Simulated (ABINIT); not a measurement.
## Li2S in ABINIT: the effect of functional

Li2S:

```
S Li
1.0
     0.00000    2.84450    2.84450
     2.84450    0.00000    2.84450
     2.84450    2.84450    0.00000
S Li
1 2
Direct
  0.00000 0.00000 0.00000
  0.75000 0.75000 0.75000
  0.25000 0.25000 0.25000
```

Alike in all runs:

```yaml
Program: ABINIT 10.8.3 (patched build)
Task: single point
Potentials_or_basis: SG15 NC PBE v1.2
Cutoff: 707 eV
k_mesh: 6 × 6 × 6
Occupations: fixed
Spin: no spin polarisation
```

Question: One run gave: gap on the mesh 3.21 eV. Which functional did it use?
A. PBE0
B. HSE06
C. PBEsol

Answer: C.

| functional | gap on the mesh (eV) |
| --- | --- |
| PBE0 | 5.05 |
| PBEsol | 3.21 |
| HSE06 | 4.33 |

Caveats: Libxc's HSE differs a little from that of other programs (some runs).

A k mesh can miss the band edges.

Runs at the PBE level aren't shown here.

Cost: 3 timed runs behind this (inputs of 3 atoms) took 1.4 s to 23 min of wall time each, on 8 MPI ranks of Intel Xeon Platinum 8259CL (Skylake/Cascade Lake) or Intel Xeon Platinum 8488C (Sapphire Rapids). The hosts were shared with other jobs.
